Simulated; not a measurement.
The system is MnIr.

```
CELL_PARAMETERS angstrom
2.72590 0.00000 0.00000
0.00000 2.72590 0.00000
0.00000 0.00000 3.64300
ATOMIC_POSITIONS crystal
Ir 0.00000 0.00000 0.00000
Mn 0.50000 0.50000 0.50000
```

Base run:

```yaml
Program: an electronic-structure code
Functional: PBEsol
Potentials_or_basis: built-in PAW
Cutoff: "420 eV (not typed: the program's choice for these potentials)"
k_mesh: 8 × 8 × 6
Occupations: fermi-dirac, width 0.05 eV
Spin: collinear spin, ferromagnetic start
Starting_moments: "[0.1434782609, 0.9565217391] μB"
Fixed_moment: 1.1 μB
```

Its results: pressure -22.7 GPa; site moments Ir -0.19; Mn +1.30 μB.

**Question.** The run is repeated on the same cell with these changes: fixed moment from 1.1 μB to 9.2 μB; moments at the start from [0.14, 0.96] to [1.2, 8.0]. What comes out?

**Answer.** Pressure 122.5 GPa; site moments Ir +2.93; Mn +4.86 μB.

Caveats: the total moment is fixed, so each spin has its own Fermi level; the PAW data sets come from PBE, with cores solved anew for the run's functional, which leaves a small shift of forces and pressure; the thresholds are loose for stress; the starting moments weren't kept (some runs); the pressure on the cell as given is tens of GPa (some runs).

Time and hardware: of two timed runs behind this (PBEsol single point; inputs of 2 atoms), the shorter needed 2.5 s of wall time and the longer 2.9 s, on 2 threads of Arm Neoverse V2. Launch command: `dft run input.yaml --threads 2 --pin off --max-ram 5632MiB --backend cpu --events-out ev --progress --plain --runs-dir out`. The hosts were shared with other jobs. The program was a development build.
